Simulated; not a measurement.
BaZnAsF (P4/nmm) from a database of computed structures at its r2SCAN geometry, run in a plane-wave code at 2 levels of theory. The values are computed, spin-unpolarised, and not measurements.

The r2SCAN input:
```yaml
crystal:
  lattice:
    - [4.2349546606, 0.0, 0.0]
    - [0.0, 4.2349546606, 0.0]
    - [0.0, 0.0, 9.5566101258]
  atoms:
    - { symbol: Ba, position: [0.0, 0.5, 0.8365334299] }
    - { symbol: Ba, position: [0.5, 0.0, 0.1634665701] }
    - { symbol: Zn, position: [0.5, 0.5, 0.5] }
    - { symbol: Zn, position: [0.0, 0.0, 0.5] }
    - { symbol: As, position: [0.0, 0.5, 0.345451807] }
    - { symbol: As, position: [0.5, 0.0, 0.654548193] }
    - { symbol: F, position: [0.5, 0.5, 0.0] }
    - { symbol: F, position: [0.0, 0.0, 0.0] }
kpoints:
  mp_grid: { grid: [6, 6, 4] }
  band_path:
    path:
      - [0.0, 0.0, 0.0]
      - [0.0, 0.5, 0.0]
      - [0.5, 0.5, 0.0]
      - [0.0, 0.0, 0.5]
      - [0.0, 0.5, 0.5]
      - [0.5, 0.5, 0.5]
    npoints: 1
hamiltonian:
  xc: r2scan
scf:
  occupations: { method: fixed }
  n_extra_bands: 6
output:
  forces: true
  stress: true
  eigenvalues: true
  write_density: true
  write_potential: true
  elf: true
  volumetric_format: npy
```

Main results, then, where recorded, the levels near the gap in eV from the Fermi energy (columns number the bands from 0), one row a point of the path (Γ, X, M, Z, R, A):
```
Crystal: 8 atoms, lattice volume = 171.396 Å³
Symmetry: 16 space group operations
Space group: P4/nmm (ITA 129)
```
```
Basis set: ecut = 500 eV, 4323 PW (Γ)
k-points: 30 of 144
SCF 1 converged in 9 iterations: F = -29940.077271 eV  dr2 = 3.55e-8
Free energy (F): -29940.077271 eV
Fermi energy:    9.004909 eV
--- Forces (eV/Å), atoms counted from 1 ---
  atom   1  Ba      0.00000      0.00000    -0.00033
  atom   2  Ba      0.00000      0.00000      0.00033
  atom   3  Zn      0.00000      0.00000      0.00000
  atom   4  Zn      0.00000      0.00000      0.00000
  atom   5  As      0.00000      0.00000      0.00056
  atom   6  As      0.00000      0.00000    -0.00056
  atom   7  F       0.00000      0.00000      0.00000
  atom   8  F       0.00000      0.00000      0.00000
--- Stress (GPa, compression-positive) ---
        0.002744       0.000000       0.000000
        0.000000       0.002744       0.000000
        0.000000       0.000000       0.013483
  P = ⅓ Tr σ = 0.0063 GPa (0.063 kbar)
```
```tsv
band_39	band_40	band_41	band_42	band_43	band_44	band_45	band_46
-2.201	-2.201	-0.647	0.000	0.000	0.587	1.817	2.465
-4.658	-1.147	-1.147	-0.926	-0.926	2.215	2.215	3.120
-4.708	-2.576	-2.576	-2.505	-2.505	2.595	2.595	3.267
-2.200	-2.200	-0.898	-0.009	-0.009	0.681	1.952	2.143
-4.611	-1.115	-1.115	-0.918	-0.918	2.299	2.299	3.152
-4.648	-2.539	-2.539	-2.534	-2.534	2.830	2.830	3.350
```

The r2SCAN gap is direct at Γ: 0.59 eV.

PBE0. Against the first input these blocks differ (the band path and keys that only write files left aside):
```yaml
kpoints:
  mp_grid: { grid: [4, 4, 2] }
hamiltonian:
  xc: pbe0
```

```
Basis set: ecut = 420 eV, 3343 PW (Γ)
k-points: 12 of 32
SCF 1 stopped early in 6 iterations: F = -29875.705282 eV  dr2 = 8.98e-7
SCF 2 stopped early in 7 iterations: F = -29886.005130 eV  dr2 = 1.13e-5
hybrid outer 1: dexx = +5.393e-2 eV, tail = 2.01e-4 eV
SCF 3 converged in 7 iterations: F = -29886.004938 eV  dr2 = 4.38e-10
hybrid outer 2: dexx = +4.821e-6 eV, tail = 9.50e-8 eV, Δε = 2.72e-3 eV, ΔF = 1.20e-2 eV/Å
SCF 4 converged in 2 iterations: F = -29886.004939 eV  dr2 = 6.89e-10
hybrid outer 3: dexx = +1.355e-9 eV, tail = 2.15e-9 eV, Δε = 8.42e-5 eV, ΔF = 1.57e-4 eV/Å
Free energy (F): -29886.004939 eV
Fermi energy:    8.444551 eV
--- Forces (eV/Å), atoms counted from 1 ---
  atom   1  Ba      0.00000      0.00000      0.01480
  atom   2  Ba      0.00000      0.00000    -0.01480
  atom   3  Zn      0.00000      0.00000      0.00000
  atom   4  Zn      0.00000      0.00000      0.00000
  atom   5  As      0.00000      0.00000    -0.11720
  atom   6  As      0.00000      0.00000      0.11720
  atom   7  F       0.00000      0.00000      0.00000
  atom   8  F       0.00000      0.00000      0.00000
--- Stress (GPa, compression-positive) ---
        0.558856       0.000000       0.000000
        0.000000       0.558856       0.000000
        0.000000       0.000000       0.425233
  P = ⅓ Tr σ = 0.5143 GPa (5.143 kbar)
```
```tsv
band_39	band_40	band_41	band_42	band_43	band_44	band_45	band_46
-2.338	-2.338	-0.712	0.000	0.000	1.673	2.753	3.414
-5.039	-1.237	-1.237	-0.979	-0.979	3.270	3.270	4.209
-5.198	-2.754	-2.754	-2.698	-2.698	3.588	3.588	4.386
-2.337	-2.337	-0.989	-0.009	-0.009	1.784	2.893	3.155
-5.009	-1.201	-1.201	-0.971	-0.971	3.359	3.359	4.214
-5.143	-2.730	-2.730	-2.714	-2.714	3.800	3.800	4.464
```

The PBE0 gap is direct at Γ: 1.67 eV. With the atoms held, the mean pressure is +0.5 GPa (compression positive). The stress of a hybrid is loosely converged here.

The hybrids run on coarser meshes, which limits their stresses and small splittings of levels.

Totals of different functionals can't be compared.

Spin-orbit coupling is left out.

Wall-clock times with 8 atoms in the input: PBE band structure, 13 s; r2SCAN single point, 16 s; PBE relaxation, 33 s; r2SCAN relaxation, 65 s; PBE0 single point, 2.1 min. They ran on 4 threads of Arm Neoverse V1. Launch command: `dft run input.yaml --threads 4 --pin off --max-ram 5529MiB --backend cpu --events-out ev --progress --plain --runs-dir out`. Each time covers all that its run computed. The hosts were shared, so the times are rough. The program was a development build.
